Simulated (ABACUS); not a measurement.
Crystal: TlF.

```xyz
2
Lattice="0.0000 2.7475 3.0400 2.5900 0.0000 3.0400 2.5900 2.7475 0.0000" Properties=species:S:1:pos:R:3 pbc="T T T"
Tl    0.0000    0.0000    0.0000
F     2.5900    2.7475    3.0400
```

```yaml
Program: ABACUS 3.10.1
Task: single point
Functional: PBE
Potentials_or_basis: PseudoDojo NC SR 0.4.1 PBE standard
Cutoff: 1143 eV
Density_cutoff: 4572 eV
Basis: plane waves
k_mesh: 8 × 8 × 8
Occupations: fermi-dirac, width 0.05 eV
Spin: no spin polarisation
```

On this cell: pressure 3.7 GPa; largest force under 0.003 eV/Å; band gap on the k mesh 1.95 eV, direct.

The same run follows on a disturbed copy (atoms moved at random, drawn with an rms of 0.05 Å):

```
CELL_PARAMETERS angstrom
0.00000 2.74750 3.04000
2.59000 0.00000 3.04000
2.59000 2.74750 0.00000
ATOMIC_POSITIONS crystal
Tl 0.99367 0.00944 0.98162
F 0.48849 0.50213 0.49969
```

Task: What does the disturbed cell give?

Result: The energy moves by +0.3 meV/atom; pressure 3.7 GPa; largest force 0.055 eV/Å; band gap on the k mesh 1.95 eV, direct.

Forces on the atoms (eV/Å):
```
Tl   0.050  0.015  0.017
F   -0.050 -0.015 -0.017
```

Stress tensor (GPa, compression positive):
```
7.73 0.00 0.00
0.00 3.43 0.00
0.00 0.00 0.02
```

Caveats: spin-orbit coupling is left out, which as a rule narrows the gap of such compounds by several tenths of an eV.

A k mesh can miss the band edges.

Cost: of two timed runs behind this (PBE single point; inputs of 2 atoms), the shorter took 17 s of wall time and the longer 41 s, on 4 MPI ranks of AMD EPYC 9R14 (Zen 4). Launch command: `OMP_NUM_THREADS=1 mpirun -np 4 abacus > log`. The hosts were shared with other jobs.
